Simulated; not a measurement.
**AlAs under pressure: fit and missing row**

AlAs, P6_3mc, a = 4.005 Å, c = 6.591 Å. This isn't the usual stable structure of the compound. The program: r2SCAN, PAW, 500 eV, Γ-centred 9×9×4 mesh on 4 atoms, Gaussian smearing 0.02 eV; no spin polarisation. Cell and atoms are relaxed at each pressure, and no other structure is tried, so the rows at high pressure may lie past a change of phase.

```tsv
V (Å³/atom)	P (GPa)
15.758	60.00
17.977	30.00
?	15.00
20.962	7.99
22.061	3.00
22.883	0.01
23.903	-3.00
```

Question: Take V0 = 22.883 Å³/atom, count pressures from its P0 = 0.01 GPa, fit the third-order Birch–Murnaghan form to the other rows, and predict the missing volume.

Answer: With the Eulerian strain f = ½[(V0/V)^(2/3) − 1] and y = (P − P0)/[3f(1 + 2f)^(5/2)], the form is the line y = B0 + 1.5 B0 (B0′ − 4) f. Rows (f, y): 0.14118, 76.1; 0.08726, 76.6; 0.03010, 76.4; 0.01234, 76.0; -0.01433, 75.3. Means f = 0.05131, y = 76.080; Σ(Δf)² = 0.01565, ΣΔfΔy = 0.06802; the slope is their ratio. y = 75.86 + 4.347 f GPa, so B0 = 75.9 GPa and B0′ = 4 + 2 × (4.347)/(3 × 75.86) = 4.04. P = 15.00 GPa is met at f = 0.05142 (y = 76.08), so V = V0 (1 + 2f)^(−3/2) = 19.758 Å³/atom. The run gave 19.774 Å³/atom, so the fit is 0.016 Å³/atom too low, within twice the rms miss on the fitted rows (0.011 Å³/atom).

The mesh isn't the same in all rows (9×9×4, 9×9×6).

Cost: 7 runs of about 3.2 core-minutes in all, on Intel Xeon 6975P-C (Granite Rapids) (shared hosts).